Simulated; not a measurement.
# SnTe (F-43m): further runs

The runs below take SnTe through relaxation of cell and atoms, single point, with PBEsol0, B3LYP, HSE06.

All numbers are computed with an electronic-structure code; they aren't measurements. Logs are shortened: lines on timing, memory, paths and dates and some standing lists are left out, and cuts for length are marked.

## (1) Starting point

It takes space group F-43m (No. 216, cubic). Conventional cell: a = 7.222 Å, b = 7.222 Å, c = 7.222 Å, α = 90.00°, β = 90.00°, γ = 90.00°. Around Te (site symmetry -43m) lie 4 Sn at 3.13 Å. Around Sn (site symmetry -43m) lie 4 Te at 3.13 Å.

Measurements of this composition are mostly on another form, of space group No. 225.

## (2) Relaxation of cell and atoms, PBEsol0

input

```
crystal:
  lattice:
    - [0.0, 3.611146, 3.611146]
    - [3.611146, 0.0, 3.611146]
    - [3.611146, 3.611146, 0.0]
  atoms:
    - { symbol: Te, position: [0.25, 0.25, 0.25] }
    - { symbol: Sn, position: [0.0, 0.0, 0.0] }
hamiltonian:
  xc: { exchange: pbesol, correlation: pbesol, exx: { coeff: 0.25 } }
  pseudopotentials: { kind: paw }
kpoints:
  mp_grid: { grid: [4, 4, 4] }
scf:
  occupations: { method: fermi_dirac, width: 0.05 }
output:
  forces: true
  stress: true
  eigenvalues: true
  write_density: true
  write_potential: true
  elf: true
  volumetric_format: npy
relax:
  f_tol: 0.01
  max_steps: 40
  cell: { stress_tol: 0.05 }
```

Potentials or basis: built-in PAW.

Output:

```text
GPUs: using 1 of 1 available (devices: 1).
Engine: dft, x86_64-unknown-linux-gnu
Pseudopotentials: kind: paw
Pseudopotential: Te, paw, valence charge 16, recommended cutoff 420 eV (normal), Te.paw
Pseudopotential: Sn, paw, valence charge 14, recommended cutoff 420 eV (normal), Sn.paw
Functional definition: unnamed
  parameter a_1 = 0.25
  exchange = (1 - a_1)*pbe_x(mu = 0.12345679012345678) + a_1*exact_x
  correlation = pbe_c(beta = 0.046)
device memory: the entry about to start is reckoned to put 0.9 GiB on a device that reports 57.2 GiB free (of which the cap on the GPU budget leaves the run 18.0 GiB)
GPU FFT provider: cuFFT
GPU libraries: cuBLAS 13.8.2, cuFFT 12.4.0, cuSOLVER 12.3.4
Crystal: 2 atoms, lattice volume = 94.181 Å³
Basis set: ecut = 420 eV, 1837 PW (Γ), exchange–correlation on 72×72×72 points (8 copies of the dense FFT grid, shifted against one another)
Bands: 19, of which v1, the nominal top of the filled ones, is band 15 counted from 1 (14 counted from 0)
Symmetry: 24 space group operations
Space group: F-43m (ITA 216), of the structure as read, at distance tolerance 4.5e-5 Å
k-points: 8 of 64 (time reversal used)
Non-local potential: Te, projectors of the file, l = 0: 2, l = 1: 2, l = 2: 2, l = 3: 2
Non-local potential: Sn, projectors of the file, l = 0: 2, l = 1: 2, l = 2: 2, l = 3: 2
PAW form: soft (Blöchl's): semilocal exchange-correlation on the pseudo side does not see the compensation charge
PAW frozen core: Te, regenerated for the run's functional, and the local potential with it (the file was generated under x = pbe(κ = 0.804, μ = 0.2195149727645171), c = pbe(β = 0.06672455060314922))
PAW frozen core: Sn, regenerated for the run's functional, and the local potential with it (the file was generated under x = pbe(κ = 0.804, μ = 0.2195149727645171), c = pbe(β = 0.06672455060314922))
PAW one-centre angular grid: Te, 590 points (default); XC on 64 Gauss nodes
PAW one-centre angular grid: Sn, 590 points (default); XC on 64 Gauss nodes
Initial density: superposition of atomic densities (neutral atoms: chi_scale 0, normalization atom), corrected by the library's trained network
Initial wavefunctions: pseudopotential atomic-orbital guess
GPU buffer pool allocated for 46656 grid points (all kernels)
GPU transforms: local potential and band sums: pruned to the plane-wave sphere, on 36×36×36
Functional: x = pbesol(κ = 0.804, μ = 0.12345679012345678), c = pbesol(β = 0.046), warm-up for x = 0.75 pbesol(κ = 0.804, μ = 0.12345679012345678) + 0.25 exact, c = pbesol(β = 0.046)
SCF iter   1: F=—  HF=-12851.127930 eV  |F-HF|=—  |Δ(HF+E_count)|=         —  Δρ=1.85e-3  dr2=2.70e-3  ethr=1.77e-3  ⟨swp⟩=8.1  Hψ=608  notcnv=0
preconditioner: auto → none  [metal: Δε(μ)=0.070 eV  Ē_g=7.794 eV  σ=0.050 eV  W_gap=0.32  n_scr=14 (ndim 8)  ℏωp=12.1 eV  f_vac=0.195  D(μ)=1.15/eV (n_scr^D=0)  sad-step TF]
SCF iter   2: F=—  HF=-12851.128307 eV  |F-HF|=—  |Δ(HF+E_count)|=   3.77e-4  Δρ=8.47e-4  dr2=6.61e-4  ethr=9.01e-6  ⟨swp⟩=4.4  Hψ=460  notcnv=0  defer=1
SCF iter   3: F=—  HF=-12851.128547 eV  |F-HF|=—  |Δ(HF+E_count)|=   2.40e-4  Δρ=2.07e-4  dr2=1.17e-4  ethr=2.20e-6  ⟨swp⟩=4.2  Hψ=399  notcnv=0  defer=1
iter 4 solved again at ethr=7.10e-9 eV; its pass at ethr=3.90e-7 eV (dr2=2.13e-6 eV) is discarded
SCF iter   4: F=—  HF=-12851.128532 eV  |F-HF|=—  |Δ(HF+E_count)|=   1.49e-5  Δρ=5.93e-5  dr2=2.20e-6  ethr=7.10e-9  ⟨swp⟩=4.9  Hψ=773  notcnv=0  defer=1
SCF iter   5: F=—  HF=-12851.128545 eV  |F-HF|=—  |Δ(HF+E_count)|=   1.29e-5  Δρ=1.89e-5  dr2=2.95e-7  ethr=7.10e-9  ⟨swp⟩=4.4  Hψ=368  notcnv=0
SCF iter   6: F=—  HF=-12851.128547 eV  |F-HF|=—  |Δ(HF+E_count)|=   1.50e-6  Δρ=3.34e-6  dr2=1.71e-8  ethr=9.84e-10  ⟨swp⟩=4.5  Hψ=373  notcnv=0
SCF iter   7: F=—  HF=-12851.128547 eV  |F-HF|=—  |Δ(HF+E_count)|=   5.22e-8  Δρ=1.32e-6  dr2=1.47e-9  ethr=5.70e-11  ⟨swp⟩=4.9  Hψ=429  notcnv=0
SCF iter   8: F=—  HF=-12851.128547 eV  |F-HF|=—  |Δ(HF+E_count)|=  2.53e-10  Δρ=3.07e-7  dr2=6.75e-11  ethr=4.91e-12  ⟨swp⟩=4.0  Hψ=357  notcnv=0
SCF iter   9: F=-12851.128547 eV  HF=-12851.128547 eV  |F-HF|=5.46e-12  |Δ(HF+E_count)|=  2.00e-11  Δρ=3.57e-8  dr2=2.13e-12  ethr=1.00e-12  ⟨swp⟩=2.8  Hψ=284  notcnv=0
SCF 1 converged in 9 iterations: F = -12851.128547 eV  dr2 = 2.13e-12
device memory: the entry about to start is reckoned to put 1.4 GiB on a device that reports 57.1 GiB free (of which the cap on the GPU budget leaves the run 18.0 GiB)
GPU FFT provider: cuFFT
GPU libraries: cuBLAS 13.8.2, cuFFT 12.4.0, cuSOLVER 12.3.4
[... 132 lines left out ...]
preconditioner: auto → none  [insulator: Δε(μ)=0.677 eV  Ē_g=9.717 eV  σ=0.050 eV  W_gap=1.00  n_scr=14 (ndim 8)  ℏωp=12.5 eV  f_vac=0.182  D(μ)=0.01/eV (n_scr^D=0)]
SCF iter   2: F=—  HF=-12901.063504 eV  |F-HF|=—  |Δ(HF+E_count)|=  2.82e-10  Δρ=6.76e-7  dr2=2.24e-10  ethr=8.20e-12  ⟨swp⟩=4.0  Hψ=422  notcnv=0
SCF iter   3: F=—  HF=-12901.063504 eV  |F-HF|=—  |Δ(HF+E_count)|=  5.82e-11  Δρ=1.72e-7  dr2=9.99e-11  ethr=1.00e-12  ⟨swp⟩=3.1  Hψ=295  notcnv=0
SCF iter   4: F=—  HF=-12901.063504 eV  |F-HF|=—  |Δ(HF+E_count)|=  9.55e-10  Δρ=2.35e-7  dr2=2.40e-11  ethr=1.00e-12  ⟨swp⟩=4.6  Hψ=407  notcnv=0
SCF iter   5: F=-12901.063504 eV  HF=-12901.063504 eV  |F-HF|=7.28e-12  |Δ(HF+E_count)|=  9.09e-12  Δρ=2.96e-8  dr2=2.55e-12  ethr=1.00e-12  ⟨swp⟩=2.0  Hψ=273  notcnv=0
SCF 10 converged in 5 iterations: F = -12901.063504 eV  dr2 = 2.55e-12
  Residual-converged pass: ⟨swp⟩=4.9  Hψ=490  notcnv=0  max |occ|·‖R‖ = 9.9e-9 eV (tolerance 1.0e-8 eV)  dr2=2.90e-12  dr2_onsite=9.27e-13  max |Δocc| = 2.0e-15
hybrid outer 2: dexx = +1.289e-9 eV, tail = 3.23e-10 eV, Δε = 1.03e-4 eV (about 7.29e-6 eV left of the loop's levels)
GPU FFT provider: cuFFT
GPU libraries: cuBLAS 13.8.2, cuFFT 12.4.0, cuSOLVER 12.3.4
GPU buffer pool allocated for 46656 grid points (all kernels)
GPU transforms: local potential and band sums: pruned to the plane-wave sphere, on 36×36×36
Exchange kernel: α = 0.2500, full range, Wigner–Seitz truncation, v(0) = 11024.2575 eV·Å³, q-mesh 4×4×4, nearest image of the exchange supercell L = 20.02 Å, pair-density grid 20×20×20, without the augmentation charges, whose exchange is taken in its separable form by FFT convolution over the k-point mesh (sized by the pseudopotential files, 30×30×30 at the most), smooth part of the exact exchange by density-matrix convolution in up to 2.34 GiB of GPU memory as planned if the GPU has room (build and FFT work areas not counted)
Frozen-core exchange: fock
SCF iter   1: F=—  HF=-12901.063504 eV  |F-HF|=—  |Δ(HF+E_count)|=         —  Δρ=7.26e-8  dr2=5.08e-12  ethr=5.38e-12  ⟨swp⟩=12.8  Hψ=523  notcnv=0
preconditioner: auto → none  [insulator: Δε(μ)=0.677 eV  Ē_g=9.714 eV  σ=0.050 eV  W_gap=1.00  n_scr=14 (ndim 8)  ℏωp=12.5 eV  f_vac=0.182  D(μ)=0.01/eV (n_scr^D=0)]
SCF iter   2: F=-12901.063504 eV  HF=-12901.063504 eV  |F-HF|=3.64e-12  |Δ(HF+E_count)|=  1.82e-12  Δρ=1.62e-8  dr2=1.04e-13  ethr=1.00e-12  ⟨swp⟩=2.0  Hψ=273  notcnv=0
SCF 11 converged in 2 iterations: F = -12901.063504 eV  dr2 = 1.04e-13
  Residual-converged pass: ⟨swp⟩=4.8  Hψ=484  notcnv=0  max |occ|·‖R‖ = 9.2e-9 eV (tolerance 1.0e-8 eV)  dr2=1.93e-13  dr2_onsite=1.18e-13  max |Δocc| = 1.1e-16
hybrid outer 3: dexx = +3.126e-13 eV, tail = 4.85e-13 eV, Δε = 2.66e-6 eV (about 4.47e-7 eV left of the loop's levels), ΔF = 6.48e-17 eV/Å (tail 3.96e-6)
relax step   3: F+E_penalty+E_count = -12901.06350431 eV  Δ(F+E_penalty+E_count) = +7.840e-4 eV  max|allowed force component| = 7.315e-17 eV/Å  Δτ_max = 0.0000 Å  P = +0.023 GPa  Ω = 88.609 Å³  stress off target by 2.29e-2 GPa  SCF on the basis re-selected at this cell (its energy is not comparable with the rows above)  (12 SCF iters)
basis re-selected at this cell: Δ(F+E_penalty+E_count) = +7.840e-4 eV, ΔP = -0.003 GPa vs the last step (what re-selecting the basis moved, of the pressure what is left beyond the Pulay correction that the steps carried, after the strain that the cell walked since its last selection, with what the two solves' SCF thresholds leave and, on support functions, any second-order correction that the steps lacked; it is no measure of the basis error at this ecutwfc). This SCF's stress stands 2.29e-2 GPa from its target on what of the cell is left free (relax.cell.stress_tol is 5.00e-2 GPa) and its largest allowed force component is 7.31e-17 eV/Å (relax.f_tol is 1.00e-2 eV/Å): within both
hybrid SCF converged: 3 outer / 12 inner (+0 warm-up), last move |dexx| = 3.13e-13 eV, tail = 4.85e-13 eV
Stability not checked: this state was not tested for a lower state beside it, because the functional holds exact exchange (a hybrid, or Hartree-Fock), whose exchange loop this test does not read (fock_operator; see scf.lower_state_search)
Free energy (F): -12901.063504 eV
Frozen-core exchange: fock
Harris-Foulkes:  -12901.063504 eV  (|F-HF|=3.64e-12)
Internal energy: -12901.063386 eV  (E = F + TS)
E sigma→0 (E₀):  -12901.063445 eV
Entropy (-TS):   -0.000118 eV (-0.059 meV/atom)
Fermi energy:    5.543650 eV
--- Per-component energies (eV) ---
  E_band       = -541.552201
  E_kinetic    = 364.887389
  E_local      = -2942.864415  (includes V_loc(G=0)·N_el)
  E_nonlocal   = -340.711931
  E_hartree    = 1689.647903
  E_xc         = -386.112772
  E_vxc        = -155.195184  (∫ρ·V_xc dr)
  E_exx        = -93.358509  (= α·E_x^exact, valence–valence)
  E_paw        = -8719.270449  (= ΣΔE_a)
  E_vpaw       = -660.246634  (= ΣTr[D̂ρ^β])
  E_aug_tail   = -0.000201  (compensation charges beyond the density's cutoff)
  E_ewald      = -2473.848619
  E_core_change = 0.568217  (= ΣΔE_core)
  E_smearing   = -0.000118  (= −TS)
  E_closure    = 0.000000  (closes the sum)
  Σ components = -12901.063504   (vs F -12901.063504, Δ=0.00e0)
--- Forces (eV/Å), atoms counted from 1 ---
  atom   1  Te     0.00000000    -0.00000000    -0.00000000
  atom   2  Sn    -0.00000000     0.00000000     0.00000000
  max |Σ_I F_I| component: 1.31e-16 eV/Å
--- Stress (GPa, compression-positive) ---
        0.022948      -0.000000      -0.000000
       -0.000000       0.022948      -0.000000
       -0.000000       0.000000       0.022948
  P = ⅓ Tr σ = 0.0229 GPa (0.229 kbar)
--- Band table (eV; the first three rows and the last of 8) ---
  k-point 0: bands = ["-34.3274", "-34.3274", "-34.3274", "-34.3217", "-34.3217", "-19.1490", "-19.1490", "-19.1490", "-19.1310", "-19.1310", "-8.2299", "-0.4811", "2.6283", "2.6283", "2.6283", "6.9597", "6.9597", "6.9597", "10.0633"]
  k-point 1: bands = ["-34.3273", "-34.3273", "-34.3273", "-34.3216", "-34.3216", "-19.1496", "-19.1478", "-19.1478", "-19.1312", "-19.1312", "-7.9167", "-1.9164", "2.2574", "2.2574", "2.8877", "7.5433", "7.5433", "7.8067", "11.4750"]
  k-point 2: bands = ["-34.3273", "-34.3272", "-34.3272", "-34.3215", "-34.3215", "-19.1504", "-19.1467", "-19.1467", "-19.1312", "-19.1312", "-7.5119", "-3.0524", "1.9688", "1.9688", "2.6665", "7.8652", "7.8652", "9.8822", "11.6826"]
  k-point 7: bands = ["-34.3273", "-34.3272", "-34.3271", "-34.3214", "-34.3213", "-19.1522", "-19.1457", "-19.1443", "-19.1320", "-19.1308", "-7.2072", "-3.4668", "0.7914", "0.9295", "5.1877", "7.4646", "8.2644", "9.2652", "11.6987"]
--- Relaxed structure (2 steps of the walk, 2 accepted, 1 SCFs on fresh bases) ---
  F+E_penalty+E_count = -12901.06350431 eV   max|allowed force component| = 7.315e-17 eV/Å   (the final SCF, on the basis selected at the relaxed cell)
  cell:  # Å, volume = 88.6086 Å³
    - [-5.095372032895591e-34, 3.5384680835830924, 3.5384680835830924]
    - [3.5384680835830924, 1.528611609868677e-34, 3.5384680835830924]
    - [3.5384680835830924, 3.5384680835830924, 1.070028126908074e-33]
  atoms:
    - { symbol: Te, position: [0.24999999999999997, 0.24999999999999997, 0.24999999999999997] }
    - { symbol: Sn, position: [8.666601017043504e-34, -8.044383508127559e-34, -7.5999424303304565e-34] }
```

Run time: 73 s. Hardware: 1 × NVIDIA H100 80GB HBM3 with 2 threads of AMD EPYC 7R13 (Zen 3), shared host; peak memory 2.1 GiB.

What came out:

```yaml
Free_energy: -12901.0635 eV
Relaxed_volume: 44.30 Å³/atom
Relaxed_cell: a = 5.004 Å, b = 5.004 Å, c = 5.004 Å, α = 60.00°, β = 60.00°, γ = 60.00°
Space_group_after_relaxing_to_0.05_Å: F-43m (No. 216)
Energy_gained_by_relaxing: 13.7 meV/atom
Ionic_steps: 3
Pressure_after_relaxing: 0.0 GPa
Band_gap_on_the_k_mesh: 0.68 eV, indirect (least direct gap 1.66 eV)
```

The path:
| step | energy change (eV) | largest force (eV/Å) | volume (Å³) |
| --- | --- | --- | --- |
| 1 | 0.0000 | 0.0000 | 94.18 |
| 2 | -0.0283 | 0.0000 | 88.61 |
| 3 | -0.0275 | 0.0000 | 88.61 |

Final structure:
```
Te Sn
1.0
     0.00000    3.53847    3.53847
     3.53847    0.00000    3.53847
     3.53847    3.53847    0.00000
Te Sn
1 1
Direct
  0.25000 0.25000 0.25000
  0.00000 0.00000 0.00000
```

Levels at points of the mesh, in eV from the valence-band top:
```tsv
k point	band 13	band 14	band 15	band 16	band 17	band 18
(0.00, 0.00, 0.00)	-2.56	-2.56	-2.56	1.77	1.77	1.77
(0.00, 0.00, -0.50)	-3.22	-3.22	-2.52	2.68	2.68	4.69
(0.00, -0.50, -0.50)	-4.03	-4.03	-0.98	0.68	5.28	5.28
```

Caveat: the plane-wave basis is chosen anew once the cell has moved, so the energies of steps on either side of that aren't comparable; spin-orbit coupling is left out, which moves the levels of the heavy elements; the PAW data sets come from PBE, with cores solved anew for the run's functional, which leaves a small shift of forces and pressure. A k mesh can miss the band edges.

## (3) Relaxation of cell and atoms, B3LYP

input: that of step 2 with these lines changed.

```diff
@@ -9,3 +9,3 @@
 hamiltonian:
-  xc: { exchange: pbesol, correlation: pbesol, exx: { coeff: 0.25 } }
+  xc: b3lyp
   pseudopotentials: { kind: paw }
@@ -19,6 +19,2 @@
   eigenvalues: true
-  write_density: true
-  write_potential: true
-  elf: true
-  volumetric_format: npy
 relax:
```

Potentials or basis: built-in PAW.

It took 29 s on 1 × NVIDIA H100 80GB HBM3 with 2 threads of AMD EPYC 7R13 (Zen 3), shared host; peak memory 2.1 GiB.

Results (log left out):

```yaml
Free_energy: -13033.8480 eV
Relaxed_volume: 48.67 Å³/atom
Relaxed_cell: a = 5.163 Å, b = 5.163 Å, c = 5.163 Å, α = 60.00°, β = 60.00°, γ = 60.00°
Space_group_after_relaxing_to_0.05_Å: F-43m (No. 216)
Energy_gained_by_relaxing: 4.0 meV/atom
Ionic_steps: 3
Pressure_after_relaxing: 0.0 GPa
Band_gap_on_the_k_mesh: 0.94 eV, indirect (least direct gap 1.64 eV)
```

Step by step:
| step | energy change (eV) | largest force (eV/Å) | volume (Å³) |
| --- | --- | --- | --- |
| 1 | 0.0000 | 0.0000 | 94.18 |
| 2 | -0.0076 | 0.0000 | 97.34 |
| 3 | -0.0081 | 0.0000 | 97.34 |

Final structure:
```yaml
crystal:
  lattice:
    - [0.00000, 3.65108, 3.65108]
    - [3.65108, 0.00000, 3.65108]
    - [3.65108, 3.65108, 0.00000]
  atoms:
    - { symbol: Te, position: [0.25000, 0.25000, 0.25000] }
    - { symbol: Sn, position: [0.00000, 0.00000, 0.00000] }
```

Levels at points of the mesh, in eV from the valence-band top:
| k point | band 13 | band 14 | band 15 | band 16 | band 17 | band 18 |
| --- | --- | --- | --- | --- | --- | --- |
| (0.00, 0.00, 0.00) | -2.04 | -2.04 | -2.04 | 1.84 | 1.84 | 1.84 |
| (0.00, 0.00, -0.50) | -2.61 | -2.61 | -2.16 | 2.69 | 2.69 | 4.22 |
| (0.00, -0.50, -0.50) | -3.29 | -3.29 | -0.70 | 0.94 | 4.77 | 4.77 |

Caveat: the plane-wave basis is chosen anew once the cell has moved, so the energies of steps on either side of that aren't comparable; spin-orbit coupling is left out, which moves the levels of the heavy elements; the PAW data sets come from PBE, with cores solved anew for the run's functional, which leaves a small shift of forces and pressure. A k mesh can miss the band edges.

## (4) Relaxation of cell and atoms, HSE06

input: that of step 3 with these lines changed.

```diff
@@ -9,3 +9,3 @@
 hamiltonian:
-  xc: b3lyp
+  xc: hse06
   pseudopotentials: { kind: paw }
```

Wall time 27 s (1 × NVIDIA H100 80GB HBM3 with 2 threads of AMD EPYC 7R13 (Zen 3), shared host); peak memory 2.1 GiB.

It converged, with:

* Free energy: -13012.6480 eV
* Relaxed volume: 45.97 Å³/atom
* Relaxed cell: a = 5.066 Å, b = 5.066 Å, c = 5.066 Å, α = 60.00°, β = 60.00°, γ = 60.00°
* Space group after relaxing (to 0.05 Å): F-43m (No. 216)
* Energy gained by relaxing: 2.2 meV/atom
* Ionic steps: 3
* Pressure after relaxing: 0.0 GPa
* Band gap on the k mesh: 0.30 eV, indirect (least direct gap 1.13 eV)

The path:
```
step  energy change (eV)  largest force (eV/Å)  volume (Å³)
   1              0.0000                0.0000        94.18
   2             -0.0047                0.0000        91.94
   3             -0.0045                0.0000        91.94
```

Final structure:
```cif
data_structure
_symmetry_space_group_name_H-M 'P 1'
_symmetry_Int_Tables_number 1
_cell_length_a 5.0662
_cell_length_b 5.0662
_cell_length_c 5.0662
_cell_angle_alpha 60.000
_cell_angle_beta 60.000
_cell_angle_gamma 60.000
_cell_volume 91.94
loop_
_atom_site_label
_atom_site_type_symbol
_atom_site_fract_x
_atom_site_fract_y
_atom_site_fract_z
_atom_site_occupancy
Te1 Te 0.25000 0.25000 0.25000 1
Sn1 Sn 0.00000 0.00000 0.00000 1
```

Levels at points of the mesh, in eV from the valence-band top:
```csv
k point,band 13,band 14,band 15,band 16,band 17,band 18
"(0.00, 0.00, 0.00)",-2.37,-2.37,-2.37,1.28,1.28,1.28
"(0.00, 0.00, -0.50)",-2.97,-2.97,-2.30,2.15,2.15,3.99
"(0.00, -0.50, -0.50)",-3.71,-3.71,-0.83,0.30,4.55,4.55
```

Caveat: the plane-wave basis is chosen anew once the cell has moved, so the energies of steps on either side of that aren't comparable; spin-orbit coupling is left out, which moves the levels of the heavy elements; the PAW data sets come from PBE, with cores solved anew for the run's functional, which leaves a small shift of forces and pressure.

(Continued in part 2 of 2.)
